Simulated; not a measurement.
**MoS2: the effect of functional**

The system is MoS2.

```
Mo S
1.0
     1.58550    0.91539    6.11500
    -1.58550    0.91539    6.11500
     0.00000   -1.83078    6.11500
Mo S
1 2
Direct
  0.00000 0.00000 0.00000
  0.25000 0.25000 0.25000
  0.75000 0.75000 0.75000
```

Measurements of this composition are mostly on another form, of space group No. 194.

Alike in all runs:

| Item | Value |
| --- | --- |
| Program | unnamed code |
| Task | band structure |
| Potentials or basis | all-electron LAPW, scalar-relativistic |
| Cutoff | 246 eV (chosen from the basis error) |
| Basis error allowed | 0.002 eV/atom |
| k mesh | 10 × 10 × 10 |
| Occupations | fermi-dirac, width 0.05 eV |
| Spin | no spin polarisation |

```csv
functional,pressure (GPa),largest force (eV/Å)
PBEsol,?,?
LDA,0.1,0.58
r2SCAN,7.0,0.80
```

**Question.** What does the run with functional PBEsol give?

**Answer.** Pressure 2.9 GPa; largest force 0.76 eV/Å.

Caveats: the cell's inner coordinates are idealised or old, which leaves forces on the atoms.

Wall-clock times with 3 atoms in the input: LDA band structure, 11 s; PBEsol band structure, 11 s; r2SCAN band structure, 13 s. They ran on 2 threads of Intel Xeon 6975P-C (Granite Rapids). The times give a sense of scale, and aren't a controlled comparison. The hosts were shared, so the times are rough. The program was a development build.
